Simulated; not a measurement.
**Lattice vibrations of AlGaN2 at Γ at 5 GPa**

Level of theory: DFT PBE, scalar-relativistic, plane waves, PAW. Cutoff 420 eV, 8×8×6 k-points (Γ-centred), fixed occupations. No spin polarisation. Phonons by linear response, acoustic sum rule imposed.

The cell, relaxed at 5 GPa:
```
CELL_PARAMETERS angstrom
3.14156 0.00000 0.00000
0.00000 3.14156 0.00000
0.00000 0.00000 4.42348
ATOMIC_POSITIONS crystal
Al 0.50000 0.50000 0.50000
Ga 0.00000 0.00000 0.00000
N 0.50000 0.00000 0.73828
N 0.00000 0.50000 0.26172
```

Other phases may be more stable at this pressure. The run warned that the force constants aren't converged on this k mesh, so the frequencies and all that is formed from them are rough.

(1) Is this structure stable against zone-centre distortions?

(2) List the optical modes at Γ without the LO field (i marks imaginary ones).

Results:

(1) Yes, at Γ: no optical mode is imaginary. Strains and other wave vectors aren't tested by this run.

(2)
```tsv
frequency (THz)	degeneracy	IR intensity of the level ((D/Å)²/amu)
7.53	2	0.50
13.13	1	2.32
17.15	2	36.07
18.57	1	28.27
20.17	2	22.81
20.78	1	0.00
```

Cost: 1 run of about 2 core-minutes, on Intel Xeon Platinum 8375C (Ice Lake) (shared hosts).